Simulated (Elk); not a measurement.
Runs of Elk 11.2.3 (patched build) on TiSi. It takes space group Cmmm (No. 65, orthorhombic). Conventional cell: a = 3.632 Å, b = 4.235 Å, c = 3.804 Å, α = 90.00°, β = 90.00°, γ = 90.00°. Around Ti (site symmetry mmm) lie 8 Si at 2.63 to 2.85 Å and 4 Ti at 2.79 Å. Around Si (site symmetry mmm) lie 8 Ti at 2.63 to 2.85 Å and 4 Si at 2.79 Å. The cell comes from a database or a generator and needn't be the stable form of this composition.

| task | level | cell | tasks | tshift | gap on the mesh (eV) | V0 of scaled cells (Å³/atom) | B0 (GPa) |
| --- | --- | --- | --- | --- | --- | --- | --- |
| equation of state | LDA | as given | - | - | - | 13.82 | 154 |
| single point | PBEsol | atoms moved at random, drawn with an rms of 0.05 Å | [0] | - | none | - | - |
| equation of state | PBEsol | as given | - | - | - | (a) | 147 |
| single point | PBEsol | as given | [0, 33, 43, 53] | no | none | - | - |

Alike in all rows: potentials or basis APW+lo converged; no spin polarisation; k mesh 10 × 10 × 7; smearing fermi-dirac 0.05 eV; rgkmax 10.

Task: Estimate the missing entries.

Result: (a) 14.18.

Caveats: the cell was scaled at fixed shape and fractional positions, which overstates the stiffness of a crystal with free parameters, most of all of layers and chains (some runs); some core charge leaks from the spheres (some runs).

A gap of «none» marks a metal or a gap under the smearing width.

Wall-clock times with 2 atoms in the input: LDA equation of state, 11 min on 2 threads of Arm Neoverse V2; PBEsol single point (3 runs), 2.7 to 29 min each on 2 threads of Arm Neoverse V1. Launch command: `OMP_NUM_THREADS=2 elk`. The times give a sense of scale, and aren't a controlled comparison. The hosts were shared with other jobs.
